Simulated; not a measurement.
CrB2:

```xyz
3
Lattice="2.9700 0.0000 0.0000 -1.4850 2.5721 0.0000 0.0000 0.0000 3.0700" Properties=species:S:1:pos:R:3 pbc="T T T"
Cr    0.0000    0.0000    0.0000
B     1.4850    0.8574    1.5350
B     0.0000    1.7147    1.5350
```

Base run:

* Program: an electronic-structure code
* Functional: PBE
* Potentials or basis: built-in PAW
* Cutoff: 420 eV (not typed: the program's choice for these potentials)
* k mesh: 9 × 9 × 7
* Occupations: fermi-dirac, width 0.05 eV
* Spin: collinear spin, ferromagnetic start
* Starting moments: [6.0, 0.0, 0.0] μB
* Fixed moment: 6 μB

Its results: pressure 91.0 GPa; site moments Cr +3.69; B +0.34 μB.

The run is repeated on the same cell with these changes: fixed moment from 6 μB to 3.8 μB; moments at the start from [6.0, 0.0, 0.0] to [3.8, 0.0, 0.0]. What comes out?

Pressure 36.4 GPa; site moments Cr +2.95; B +0.08 μB.

Caveats: the pressure on the cell as given is tens of GPa; the total moment is fixed, so each spin has its own Fermi level; a cell with one magnetic atom can't hold antiferromagnetic order, which such compounds often take; the thresholds are loose for stress.

Timing: of two timed runs behind this (PBE single point; inputs of 3 atoms), the shorter needed 1.3 s of wall time and the longer 2 s, on 2 threads of Arm Neoverse V2. Launch command: `dft run input.yaml --threads 2 --pin off --max-ram 5632MiB --backend cpu --events-out ev --progress --plain --runs-dir out`. The hosts were shared, and the program was a development build.
